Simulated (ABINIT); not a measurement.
CuO (Tenorite):

```
CELL_PARAMETERS angstrom
2.34185 -1.71130 0.00000
2.34185 1.71130 0.00000
-0.85003 0.00000 5.05787
ATOMIC_POSITIONS crystal
Cu 0.50000 0.00000 0.50000
Cu 0.00000 0.50000 0.00000
O 0.41840 0.58160 0.75000
O 0.58160 0.41840 0.25000
```

Program: ABINIT 10.8.3 (patched build). Alike in all runs: task single point; no spin polarisation; cell as given; k mesh 8 × 8 × 4; smearing fermi-dirac 0.05 eV.

**Question.** Order these runs on this cell by their pressure, lowest first.
A. level PBE; potentials or basis PseudoDojo NC SR PBE v0.4.1 standard; cutoff (eV) 1252
B. level LDA; potentials or basis PseudoDojo NC SR LDA v0.4.1 standard; cutoff (eV) 1252
C. level PBEsol; potentials or basis PseudoDojo NC SR PBEsol v0.4 stringent; cutoff (eV) 1306

**Answer.** B (-9.7 GPa), C (-3.7 GPa), A (5.5 GPa).

Caveats: the run has no spin polarisation.

Not every run made on this cell is shown here.

Timing: 3 timed runs behind this (inputs of 4 atoms) took 88 s to 6.3 min of wall time each, on 1 to 4 threads or MPI ranks of Arm Neoverse V1 or Arm Neoverse V2. The hosts were shared, so the times are rough.
